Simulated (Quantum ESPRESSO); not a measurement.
AlP under changes of volume

One of the cells (20.494 Å³/atom); the others are scaled copies at fixed shape and fractional positions:

```
CELL_PARAMETERS angstrom
3.86348 0.00000 0.00000
-1.93174 3.34587 0.00000
0.00000 0.00000 6.34144
ATOMIC_POSITIONS crystal
P 0.66667 0.33333 0.87493
P 0.33333 0.66667 0.37493
Al 0.66667 0.33333 0.50007
Al 0.33333 0.66667 0.00007
```

Measurements of this composition are mostly on another form, of space group No. 216.

| Quantity | Value |
| --- | --- |
| Program | Quantum ESPRESSO 7.5 |
| Functional | PBEsol |
| Potentials or basis | GBRV 1.5 PBEsol |
| Cutoff | 612 eV |
| Density cutoff | 4898 eV |
| k mesh | 8 × 8 × 4 |
| Occupations | fermi-dirac, width 0.05 eV |
| Spin | no spin polarisation |

| volume (Å³/atom) | energy over the lowest point (meV/atom) | pressure (GPa) | gap on the mesh (eV) |
| --- | --- | --- | --- |
| 19.264 | ? | ? | ? |
| 19.674 | 8.07 | 3.5 | 1.78 |
| 20.084 | 1.60 | 1.5 | 1.80 |
| 20.494 | 0.00 | -0.3 | 1.82 |
| 20.903 | 2.79 | -1.9 | 1.84 |
| 21.313 | 9.54 | -3.4 | 1.85 |
| 21.723 | 19.86 | -4.7 | 1.87 |

**Question.** What does the run at 19.264 Å³/atom give?

**Answer.** Energy over the lowest point 19.94 meV/atom; pressure 5.8 GPa; gap on the mesh 1.75 eV.

Worked out: A Birch-Murnaghan fit of order 3 (a polynomial in V^(-2/3)) to the other rows has its minimum at 20.43 Å³/atom with B0 = V·E''(V) = 87 GPa and B' = 4.2 at fixed shape and positions, which overstates the stiffness. It gives 19.96 meV/atom at 19.264 Å³/atom, against the run's 19.94, and -dE/dV = 5.8 GPa, against 5.8. A straight line through the other rows of the gap, of slope 0.895 eV per unit of ln V, extrapolates to 1.76 eV, against the run's 1.75.

Energies are extrapolated to zero smearing.

A mesh can miss the band edges.

Cost: 7 timed runs behind this (PBEsol single point; inputs of 4 atoms) took 14 to 15 s of wall time each (median 15 s), on 2 MPI ranks of Arm Neoverse V1. Launch command: `OMP_NUM_THREADS=1 mpirun -n 2 pw.x -nk 2 -in pw.in > pw.out`. The hosts were shared, so the times are rough.
